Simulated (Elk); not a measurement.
**Cd: Kohn–Sham core eigenvalues**

```
Cd
1.0
     0.00000    2.21815    2.21815
     2.21815    0.00000    2.21815
     2.21815    2.21815    0.00000
Cd
1
Cartesian
  0.0000 0.0000 0.0000
```

The cell is the one relaxed in the Materials Project (mp-1096861), not relaxed further here; entries there can be hypothetical.

Level of theory: DFT, PBE, all-electron APW+lo, Dirac cores, scalar-relativistic bands in Elk 11.2.3 with local patches.

Sampling and basis: a Γ-centred 13×13×13 k mesh, Fermi–Dirac smearing of 0.0272 eV, R·Kmax = 8 on the mean sphere radius, lmax = 10, no spin polarisation; no run of a second program bears this one out, and levels, gaps and moments can depend on Elk's basis and start.

Levels are Kohn–Sham eigenvalues in eV below the Fermi level. Cores are solved by the Dirac equation on point nuclei, without Breit or QED terms; the bands are scalar-relativistic. These are initial-state values: measured binding energies are usually larger (except deep s levels of the heaviest atoms), while splittings and shifts carry over better.

Cd (sphere radius 2.60 bohr, 46.63 e inside): 1s 26507.2, 2s 3931.9, 2p1/2 3660.1, 2p3/2 3467.7, 3s 730.56, 3p1/2 621.66, 3p3/2 587.29, 3d3/2 394.64, 3d5/2 387.66, 4s 102.94

**Question.** What are the spin–orbit splittings of the core shells of Cd?

**Answer.** 2p 192.4 eV, 3p 34.4 eV, 3d 7.0 eV.

Shifts from these values (positive: deeper below the Fermi level) under changes of the run:

```json
{"change": "volume scaled by 1.03", "Cd 1s (eV)": "-0.05", "Cd 4s (eV)": "-0.06"}
{"change": "volume scaled by 0.97", "Cd 1s (eV)": "+0.05", "Cd 4s (eV)": "+0.06"}
{"change": "volume scaled by 0.94", "Cd 1s (eV)": "+0.11", "Cd 4s (eV)": "+0.13"}
{"change": "volume scaled by 0.98", "Cd 1s (eV)": "+0.03", "Cd 4s (eV)": "+0.04"}
{"change": "volume scaled by 1.01", "Cd 1s (eV)": "-0.02", "Cd 4s (eV)": "-0.02"}
{"change": "volume scaled by 1.04", "Cd 1s (eV)": "-0.06", "Cd 4s (eV)": "-0.07"}
{"change": "volume scaled by 0.96", "Cd 1s (eV)": "+0.07", "Cd 4s (eV)": "+0.08"}
{"change": "volume scaled by 0.99", "Cd 1s (eV)": "+0.02", "Cd 4s (eV)": "+0.02"}
{"change": "volume scaled by 1.02", "Cd 1s (eV)": "-0.03", "Cd 4s (eV)": "-0.04"}
{"change": "volume scaled by 1.06", "Cd 1s (eV)": "-0.10", "Cd 4s (eV)": "-0.11"}
```

Time and hardware: 11 timed runs behind this took 19 to 41 s of wall time each (median 23 s), on one thread of Arm Neoverse N1 (where recorded). Launch command of the longest: `OMP_NUM_THREADS=1 elk`. Some hosts were shared, so the times are rough.
